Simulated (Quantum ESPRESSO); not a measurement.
## YSe under changes of volume

One of the cells (23.186 Å³/atom); the others are scaled copies at fixed shape and fractional positions:

```
Y Se
1.0
     0.00000    2.85150    2.85150
     2.85150    0.00000    2.85150
     2.85150    2.85150    0.00000
Y Se
1 1
Direct
  0.50000 0.50000 0.50000
  0.00000 0.00000 0.00000
```

- Program: Quantum ESPRESSO 7.5
- Functional: PBE
- Potentials or basis: SSSP 1.3 efficiency PBE
- Cutoff: 748 eV
- Density cutoff: 5987 eV
- k mesh: 8 × 8 × 8
- Occupations: fermi-dirac, width 0.05 eV
- Spin: no spin polarisation

```tsv
volume (Å³/atom)	energy over the lowest point (meV/atom)	pressure (GPa)
21.795	?	?
22.258	36.67	7.1
22.722	19.24	5.0
23.186	7.69	3.0
23.649	1.46	1.3
24.113	0.00	-0.3
24.577	2.85	-1.7
```

What does the run at 21.795 Å³/atom give?

Energy over the lowest point 60.64 meV/atom; pressure 9.5 GPa.

Worked out: A Birch-Murnaghan fit of order 3 (a polynomial in V^(-2/3)) to the other rows has its minimum at 24.03 Å³/atom with B0 = V·E''(V) = 79 GPa and B' = 4.3. It gives 60.58 meV/atom at 21.795 Å³/atom, against the run's 60.64, and -dE/dV = 9.5 GPa, against 9.5.

Energies are extrapolated to zero smearing.

Timing: 7 timed runs behind this (PBE single point; inputs of 2 atoms) took 20 to 26 s of wall time each (median 22 s), on one thread of Intel Xeon Platinum 8488C (Sapphire Rapids). Launch command: `OMP_NUM_THREADS=1 pw.x -in pw.in > pw.out`. The hosts were shared with other jobs.
